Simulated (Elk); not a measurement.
## Where the states of TbMg lie

```
Tb Mg
1.0
     3.77800    0.00000    0.00000
     0.00000    3.77800    0.00000
     0.00000    0.00000    3.77800
Tb Mg
1 1
Direct
  0.50000 0.50000 0.50000
  0.00000 0.00000 0.00000
```

The cell comes from COD entry 1522842, which wasn't checked; take it as a given geometry.

Where the f shell is localised, expect the real compound to differ from this run without U.

Runs of this kind can end on a higher state of the open shell or of the magnetic order, so this needn't be the ground state of the method.

Spin–orbit coupling is left out, though it moves levels of the heavy atoms by tenths of an eV or more.

All numbers below come from DFT, PBE, all-electron APW+lo, Dirac cores, scalar-relativistic bands in Elk 11.2.3 with local patches.

Settings: a Γ-centred 9×9×9 k mesh, Fermi–Dirac smearing of 0.0272 eV, R·Kmax = 8 on the mean sphere radius, lmax = 10, spin-polarised from start moments Tb1 up, ending with a cell moment of 6.14 μB; Elk's stock basis has no local orbital for empty d or f shells, so empty levels can lie too high; no run of a second program bears this one out, and levels, gaps and moments can depend on Elk's basis and start.

States per eV and cell, averaged over 0.6 eV, from -5.5 to 3.5 eV, with energies (bin centres) from the Fermi level; empty bins are left out. The partial columns, the largest 3 alone, are parts inside the muffin-tin spheres by angular momentum, or the part between the spheres (interstitial), summed over atoms of an element and both spins.

```tsv
E (eV)	spin-up	spin-down	Tb f	interstitial	Tb d
-5.3	0.09	0.04	0.00	0.09	0.00
-4.8	0.18	0.11	0.02	0.19	0.00
-4.2	6.67	0.17	6.36	0.35	0.01
-3.6	5.88	0.24	5.54	0.42	0.02
-3.0	0.56	0.42	0.05	0.63	0.07
-2.4	0.43	0.54	0.01	0.63	0.12
-1.9	0.38	0.32	0.01	0.46	0.09
-1.3	0.78	0.43	0.02	0.77	0.20
-0.7	0.81	1.12	0.22	1.10	0.37
-0.1	1.06	4.16	3.48	1.09	0.45
0.5	0.64	7.93	6.90	1.02	0.48
1.0	0.89	1.84	1.18	0.83	0.57
1.6	1.01	0.70	0.05	0.81	0.70
2.2	1.47	1.05	0.05	1.14	1.11
2.8	1.02	1.37	0.04	1.07	1.06
3.3	0.51	1.20	0.03	0.74	0.79
```

Which of the resolved shells contributes most within 0.3 eV of the Fermi level?

Tb f, with 76 % of all states there; Tb d follows with 6 %.

Where is the centre of the filled Tb f states between -15 eV and the top of the filled states?

-3.33 eV from the Fermi level.

Run time: the Elk run behind this (2 atoms in its input) needed 4.5 min on one thread (processor not recorded).
